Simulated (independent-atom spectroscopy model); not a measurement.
## Simulated characterisation of NaInTe₂

Density 5.175 g/cm³ (from a cell in the Crystallography Open Database); formula mass 393 g/mol; mass fractions Na 5.9 %, In 29.2 %, Te 64.9 %.

**Neutron scattering length density.** Computed from tabulated neutron scattering lengths and cross sections; absorption goes as the wavelength, and magnetic scattering is left out. The compound holds a resonant absorber, so the scattering length and the 1/v rule are uncertain.

Wavelength 4.75 Å.

```
Scattering length density                                : 1.51 × 10⁻⁶ Å⁻²
Critical q                                               : 0.00871 Å⁻¹
Absorption coefficient                                   : 4.27 cm⁻¹
Incoherent coefficient                                   : 0.0186 cm⁻¹
N × coherent cross section (no crystal structure)        : 0.0967 cm⁻¹
1/e length, absorption and incoherent                    : 2.33 mm
X-ray scattering length density at Cu Kα (rₑNΣf₁, Henke) : 36.7 × 10⁻⁶ Å⁻²
```

**Ion backscattering.** Simulated ion backscattering from a thin film (Rutherford cross sections with L'Ecuyer screening, mean atomic weights, no energy loss or resonances); ideal resolution, and atoms about as light as the ion give no peak.

Conditions: 3 MeV ⁷Li ions, scattering angle 165°.

```
energy (keV)  assignment  relative intensity  kinematic factor  cross section (b/sr)
         868          Na                 1.9            0.2894                 0.134
        2359          In                44.4            0.7862                  3.17
        2416          Te               100.0            0.8054                  3.57
```
